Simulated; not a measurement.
Strain response of HRh

The calculation used DFT PBEsol, scalar-relativistic, plane waves, PAW. Run with 420 eV cutoff, 14×14×10 k-mesh, Gaussian smearing of 0.10 eV, no spin polarisation.

The relaxed crystal:

```
H Rh
1.0
     1.99485    1.99485    0.00000
    -1.99485    1.99485    0.00000
     0.00000    0.00000    3.98970
H Rh
2 2
Direct
  0.50000 0.50000 0.00000
  0.00000 0.00000 0.50000
  0.00000 0.00000 0.00000
  0.50000 0.50000 0.50000
```

Deformation: uniaxial strain along a, with the lengths of b and c and the atoms relaxed and the angles held, all within the symmetry that the strain leaves. Energies are extrapolated to zero smearing. Stress is positive in compression, on the Cartesian axes of the cell above. On this cell's mesh the reference holds a stress of up to 0.19 GPa.

```
strain (%)  ΔE (meV/atom) a (Å) b (Å) c (Å)  σxx (GPa)  σyy (GPa)  σzz (GPa)  σyz (GPa)  σxz (GPa)  σxy (GPa)
      -4.5           11.9  2.694  2.879  4.040       6.31       6.31       0.00       0.00       0.00       6.28
      -3.0            4.6  2.737  2.855  4.032       3.65       3.65      -0.03       0.00       0.00       3.63
      -1.5            0.9  2.779  2.836  4.014       1.50       1.50       0.04       0.00       0.00       1.54
      +0.0            0.0  2.821  2.821  3.990      -0.09      -0.09       0.19       0.00       0.00       0.00
      +1.5            0.9  2.863  2.804  3.968      -1.19      -1.19       0.00       0.00       0.00      -1.18
      +3.0              ?  2.906      ?      ?          ?          ?          ?          ?          ?          ?
      +4.5              ?  2.948      ?      ?          ?          ?          ?          ?          ?          ?
```

(1) Fill in the row at +3.0 %.

(2) Fill in the row at +4.5 %.

Results:

(1) ΔE 3.1 meV/atom; b 2.790 Å; c 3.939 Å; σxx -1.96 GPa; σyy -1.96 GPa; σzz 0.00 GPa; σyz 0.00 GPa; σxz 0.00 GPa; σxy -1.96 GPa.

(2) ΔE 6.2 meV/atom; b 2.780 Å; c 3.907 Å; σxx -2.46 GPa; σyy -2.46 GPa; σzz -0.01 GPa; σyz 0.00 GPa; σxz 0.00 GPa; σxy -2.46 GPa.

Wall time of the runs with 4 atoms in the input, where recorded: PBEsol single point, 7.5 s; PBEsol cell relaxation (6 runs), 38 to 62 s each. They ran on one thread (processor not recorded). The times give a sense of scale, and aren't a controlled comparison. The program was a development build.
